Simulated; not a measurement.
# Niobium, bcc under r²SCAN: how the cold (Marzari-Vanderbilt) smearing moves the result

A convergence test of the cold (Marzari-Vanderbilt) smearing width. The geometry was relaxed under r²SCAN beforehand and stays fixed; 7 values are run, from 0.01 to 1.0 eV. Wanted are the values from which on the energy stays within 10 and 1 meV/atom, and the pressure within 0.5 GPa, of the narrowest run. Within the series other settings stay, but some runs also write fields, which adds to their time. Spin polarisation is left out.

Computed with an electronic-structure code (DFT r²SCAN, plane waves with PAW, scalar-relativistic, unless a step says otherwise).

## Step 1: Starting point

It takes space group Im-3m (No. 229, cubic). The conventional cell has a = 3.302 Å, b = 3.302 Å, c = 3.302 Å, α = 90.00°, β = 90.00°, γ = 90.00°. Around Nb (site symmetry m-3m) lie 8 Nb at 2.86 Å.

As a file:

```
Nb
1.0
    -1.65113    1.65113    1.65113
     1.65113   -1.65113    1.65113
     1.65113    1.65113   -1.65113
Nb
1
Direct
  0.00000 0.00000 0.00000
```

## Step 2: Run at 0.01 eV

The run at 0.01 eV.

File input.yaml:

```yaml
crystal:
  lattice:
    - [-1.6511317439, 1.6511317439, 1.6511317439]
    - [1.6511317439, -1.6511317439, 1.6511317439]
    - [1.6511317439, 1.6511317439, -1.6511317439]
  atoms:
    - { symbol: Nb, position: [0.0, 0.0, 0.0] }
hamiltonian:
  xc: r2scan
  pseudopotentials:
    kind: paw
    paw:
      Nb: "pseudopotentials/Nb.paw"
basis:
  ecutwfc: 500
  fft_grid_basis: typed
kpoints:
  mp_grid: { grid: [13, 13, 13], shift: [0, 0, 0] }
magnetization:
  spin_polarized: false
scf:
  occupations: { method: cold, width: 0.01 }
  lower_state_search: "off"
output:
  stress: true
```

Run with:

```console
dft run input.yaml --threads 2 --pin off --max-ram 5120MiB --backend cpu --events-out ev --progress --plain --runs-dir out
```

## Step 3: Run at 0.03 eV

The run at 0.03 eV.

Changes to input.yaml since step 2:

```diff
@@ -21,3 +21,3 @@
 scf:
-  occupations: { method: cold, width: 0.01 }
+  occupations: { method: cold, width: 0.03 }
   lower_state_search: "off"
@@ -25 +25,5 @@
   stress: true
+  write_density: true
+  write_potential: true
+  elf: true
+  volumetric_format: npy
```

## Step 4: Run at 0.1 eV

The run at 0.1 eV.

Changes to input.yaml since step 3:

```diff
@@ -21,3 +21,3 @@
 scf:
-  occupations: { method: cold, width: 0.03 }
+  occupations: { method: cold, width: 0.1 }
   lower_state_search: "off"
@@ -25,5 +25 @@
   stress: true
-  write_density: true
-  write_potential: true
-  elf: true
-  volumetric_format: npy
```

## Step 5: Run at 0.2 eV

The run at 0.2 eV.

Changes to input.yaml since step 4:

```diff
@@ -21,3 +21,3 @@
 scf:
-  occupations: { method: cold, width: 0.1 }
+  occupations: { method: cold, width: 0.2 }
   lower_state_search: "off"
```

## Step 6: Run at 0.3 eV

The run at 0.3 eV.

Changes to input.yaml since step 5:

```diff
@@ -21,3 +21,3 @@
 scf:
-  occupations: { method: cold, width: 0.2 }
+  occupations: { method: cold, width: 0.3 }
   lower_state_search: "off"
```

## Step 7: Run at 0.6 eV

The run at 0.6 eV.

Changes to input.yaml since step 6:

```diff
@@ -21,3 +21,3 @@
 scf:
-  occupations: { method: cold, width: 0.3 }
+  occupations: { method: cold, width: 0.6 }
   lower_state_search: "off"
@@ -25 +25,5 @@
   stress: true
+  write_density: true
+  write_potential: true
+  elf: true
+  volumetric_format: npy
```

## Step 8: Run at 1.0 eV

The run at 1.0 eV.

Changes to input.yaml since step 7:

```diff
@@ -21,3 +21,3 @@
 scf:
-  occupations: { method: cold, width: 0.6 }
+  occupations: { method: cold, width: 1.0 }
   lower_state_search: "off"
@@ -25,5 +25 @@
   stress: true
-  write_density: true
-  write_potential: true
-  elf: true
-  volumetric_format: npy
```

(Steps that only read results are left out.)

Q: Predict the outcome of this session.

As calculated:

```
                                           quantity                       value
       E(σ → 0) stays within 10 meV/atom of 0.01 eV                up to 1.0 eV
                   E(σ → 0) stays within 1 meV/atom                up to 0.1 eV
                      pressure stays within 0.5 GPa                up to 1.0 eV
                                pressure at 0.01 eV                   -0.49 GPa
energy of a separate run on a finer mesh (22×22×22)  +5.3 meV/atom from 0.01 eV
```

The far end, 1.0 eV, lies +6.9 meV/atom and -0.2 GPa from the yardstick. The free energy F moves by +25.6 meV/atom over the range, and the estimate for σ → 0 by +6.9. This scheme cancels the term in the square of the width, so F moves little up to 0.2 eV. The mesh (13×13×13) is fixed, so the narrowest widths carry a k-point error of their own. The yardstick itself is unsettled by 5.3 meV/atom against the finer mesh, so the thresholds above hold only within this series, and wider smearing, which averages over more states, can land nearer the fine-mesh value than the narrowest does.

**Sources of the measured values.**

In body-centred cubic niobium, a metal bound largely by its 4d electrons, each atom has eight nearest neighbours and six more one cell edge away. X-ray diffraction on annealed rolled foil gives that edge as a = 3.301 Å [3]. EXAFS on an 8 µm foil treated in vacuum at 900 °C puts the two shells at 2.850 ± 0.005 and 3.289 ± 0.007 Å [1]. The second distance is 0.012 Å below the diffraction edge; vibration across the bond would lengthen an EXAFS distance, so it does not explain the difference. A static lattice should be smaller than one at room temperature, by roughly 0.005 Å from thermal expansion and a little more from zero-point motion.

The metallic Nb 3d₅/₂ level lies at 202.5 eV at 473 K, fitted as a weak component beneath native oxide [2].

The superconducting transition was measured here on films. Resistance gives 7.5 K for a sputtered layer on NbP, against a quoted bulk value of 9.3 K [4], and 8.36 ± 0.03 K for a film on sapphire with the radiation shield closed, or 8.00 K with it open [5]; the sensor sat near the sample and not on the film, so these two readings differ through thermometry rather than through the film itself. The quality factor of a niobium-coated microwave cavity indicates 9 K [6]. Disorder and dissolved oxygen, which both lower the transition temperature, may contribute to the film values below that of the bulk.

Sources

[1] "High-temperature treatments of niobium under high vacuum, dilute air- and nitro­gen-atmospheres as investigated by in situ X-ray absorption spectroscopy" (2021, doi:10.1107/S1600577520013557)
[2] "Selective thermal evolution of native oxide layer in Nb and Nb3Sn-coated SRF grade Nb: An in-situ angular XPS study" (2023, arXiv:2304.06112)
[3] "Mössbauer and X-ray Studies of Radiation-Induced Processes in Nb–Zr Alloys Implanted with 57Fe Ions" (2023, doi:10.3390/ma16103813)
[4] "Conductance spectra of (Nb, Pb, In)/NbP -- superconductor/Weyl semimetal junctions" (2019, arXiv:1908.07359)
[5] "Combined Raman spectroscopy and electrical transport measurements in ultra-high vacuum down to 3.7 K" (2024, arXiv:2410.03271)
[6] "Development and characterization of Nb3Sn/Al2O3 superconducting multilayers for particle accelerators" (2021, doi:10.1038/s41598-021-87119-9)

Run times: 8 timed runs behind this took 1.3 to 4.6 s of wall time each (median 1.5 s), on 2 threads of Arm Neoverse V1. The hosts were shared, so the times are rough. The program was a development build.
